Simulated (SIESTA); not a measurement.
CrSBr:

```xyz
6
Lattice="3.5405 0.0000 0.0000 0.0000 4.7555 0.0000 0.0000 0.0000 8.3940" Properties=species:S:1:pos:R:3 pbc="T T T"
Br    1.7702    2.3777    2.8040
Br    0.0000    0.0000    5.5901
Cr    0.0000    2.3777    1.0178
Cr    1.7702    0.0000    7.3762
S     0.0000    0.0000    0.5918
S     1.7702    2.3777    7.8023
```

The cell is a database's computed one.

Base run:

- Program: SIESTA 5.4.2
- Functional: vdW-DF-cx
- Potentials or basis: PseudoDojo 0.4 standard (PBE files)
- Basis: DZP (energy shift 0.003 Ry; two zetas on semicore shells)
- Grid cutoff: 800 Ry
- Energy shift: 0.003 Ry
- k mesh: 8 × 6 × 3
- Occupations: fermi-dirac, width 0.05 eV
- Spin: collinear spin, ferromagnetic start
- Starting moments: [0.0, 0.0, 3.0, 3.0, 0.0, 0.0] μB

Its results: band gap on the k mesh 0.25 eV, direct; pressure -1.8 GPa; net moment 6.00 μB per cell; site moments Br -0.01; Cr +3.19; S -0.18 μB; largest force 0.112 eV/Å.

Task: The run is repeated on the same cell with these changes: functional from vdW-DF-cx to BLYP. What comes out?

Result: Band gap on the k mesh 0.39 eV, direct; pressure 4.0 GPa; net moment 6.00 μB per cell; site moments Br +0.02; Cr +3.14; S -0.16 μB; largest force 0.436 eV/Å.

Caveats: the potentials were made for another functional, which shifts forces and pressure; the basis of atomic orbitals isn't converged, which shifts pressures, moduli and gaps; only a ferromagnetic start was run, and an antiferromagnetic order may lie lower in energy.

A k mesh can miss the band edges.

Wall times with 6 atoms in the input: BLYP band structure, 2 min; vdW-DF-cx band structure, 3.5 min. They ran on one thread of AMD EPYC 9R45 (Zen 5). Launch command: `siesta < CrSBr.fdf > CrSBr.out 2>&1`. Each time covers all that its run computed. The hosts were shared with other jobs.
